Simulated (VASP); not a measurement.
# Surface energy: atomic planes in 6 materials

VASP 6.6.1, surface energy with PBEsol. Wanted: surface energy, atoms not relaxed within 0.02 J/m²; face levels within 0.04 eV.

Each entry is the loosest tested value from which on all tighter ones lie within half of the tolerance of the tightest run of that material's series.

| Material | Surface energy, atoms not relaxed: atomic planes | Face levels: atomic planes |
|---|---|---|
| BAs (slab) | 5 | 10 |
| InP (slab) | 5 | 5 |
| CdS (slab) | 6 | 8 |
| LiCl (slab) | 8 | > 8 |
| Ge (slab) | 10 | 10 |
| Ta₂N (slab) | 15 | 9 |

A ≤ means that even the loosest run tried was enough; a > means that the value before the tightest run was still off, so the need isn't settled.

Run times: 6 timed runs behind this (PBEsol relaxation) took 31 min to 1.8 h of wall time each (median 59 min), on 4 to 8 MPI ranks of various Intel Xeon processors. Shared hosts.
